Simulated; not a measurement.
Cu3Pd:

```xyz
4
Lattice="3.6970 0.0000 0.0000 0.0000 3.6970 0.0000 0.0000 0.0000 3.6590" Properties=species:S:1:pos:R:3 pbc="T T T"
Pd    0.0000    0.0000    0.0000
Cu    1.8485    1.8485    0.0000
Cu    1.8485    0.0000    1.8295
Cu    0.0000    1.8485    1.8295
```

```yaml
Program: an electronic-structure code
Task: single point
Functional: PBE
Potentials_or_basis: built-in PAW
Cutoff: "420 eV (not typed: the program's choice for these potentials)"
k_mesh: 7 × 7 × 7
Occupations: fermi-dirac, width 0.05 eV
Spin: no spin polarisation
```

On this cell: pressure 4.8 GPa; largest force under 0.003 eV/Å; band gap on the k mesh none (metal or under the smearing width).

The same run follows on a disturbed copy (atoms moved at random, drawn with an rms of 0.05 Å):

```xyz
4
Lattice="3.6970 0.0000 0.0000 0.0000 3.6970 0.0000 0.0000 0.0000 3.6590" Properties=species:S:1:pos:R:3 pbc="T T T"
Pd   -0.0330    0.0406    0.0155
Cu    1.8071    1.8094   -0.0141
Cu    1.8607   -0.0333    1.8379
Cu   -0.0060    1.7935    1.8062
```

Q: What changes?

A: The energy (extrapolated to zero smearing) moves by +13.8 meV/atom; pressure 5.4 GPa; largest force 0.996 eV/Å; band gap on the k mesh none (metal or under the smearing width).

Forces in eV/Å, atoms in the order of the input:
```
Pd   0.199 -0.942 -0.257
Cu   0.132  0.437  0.028
Cu  -0.288 -0.091 -0.015
Cu  -0.043  0.596  0.244
```

Stress tensor (GPa, compression positive):
```
 5.15  0.17 -0.05
 0.17  5.21  0.36
-0.05  0.36  5.91
```

Of two timed runs behind this (PBE single point; inputs of 4 atoms), the shorter needed 2.4 s of wall time and the longer 18 s, on 2 threads of Intel Xeon at 2.7 GHz. Launch command: `dft run input.yaml --threads 2 --pin off --max-ram 5120MiB --backend cpu --events-out ev --progress --plain --runs-dir out`. The hosts were shared, so the times are rough. The program was a development build.
